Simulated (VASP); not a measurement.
Write the native input for VASP 6.6.1 that does the following.

* Task: single point
* Functional: PBE
* Potentials or basis: VASP PAW PBE potentials, release 64 (Zr_sv, Pb_d, O)
* Cutoff: 520 eV
* k mesh: 4 × 4 × 4
* Occupations: gaussian, width 0.01 eV
* Spin: no spin polarisation
* Dipole correction: no
* Further INCAR settings: ALGO = Normal; EDIFF = 1e-06; NBANDS = 30

The structure of ZrPbO3 lies in POSCAR:

```
ZrPbO3
1.0
    4.1735294202      0.0000000000      0.0000000000
    0.0000000000      4.1735294202      0.0000000000
    0.0000000000      0.0000000000      4.1735294202
Zr Pb O
1 1 3
Direct
    0.0000000000      0.0000000000      0.0000000000
    0.5000000000      0.5000000000      0.5000000000
    0.5000000000      0.0000000000      0.0000000000
    0.0000000000      0.0000000000      0.5000000000
    0.0000000000      0.5000000000      0.0000000000
```

The cell is a database's computed one.

The input as run:

INCAR

```
SYSTEM = ZrPbO3
PREC = Accurate
ENCUT = 520
EDIFF = 1E-6
ISMEAR = 0
SIGMA = 0.01
LREAL = .False.
LASPH = .True.
NELM = 100
ALGO = Normal
ISIF = 2
LWAVE = .False.
LCHARG = .False.
GGA = PE
NBANDS = 30
```

KPOINTS

```
Automatic mesh
0
Gamma
  4 4 4
  0 0 0
```

Potentials or basis: VASP PAW PBE potentials, release 64 (Zr_sv, Pb_d, O).

Command:

```console
$ cat potpaw_PBE.64/Zr_sv/POTCAR potpaw_PBE.64/Pb_d/POTCAR potpaw_PBE.64/O/POTCAR > POTCAR
$ mpirun -np 1 vasp_std > vasp.out
```

It gave:

- Pressure: 1.6 GPa
- Band gap on the k mesh: 2.35 eV, indirect (least direct gap 2.44 eV)

Caveat: spin-orbit coupling is left out, which as a rule narrows the gap of such compounds by several tenths of an eV.

Wall time 16 s on 1 thread of Intel(R) Xeon(R) Platinum 8259CL CPU @ 2.50GHz (Skylake/Cascade Lake) (shared host), peak memory 0.18 GiB.
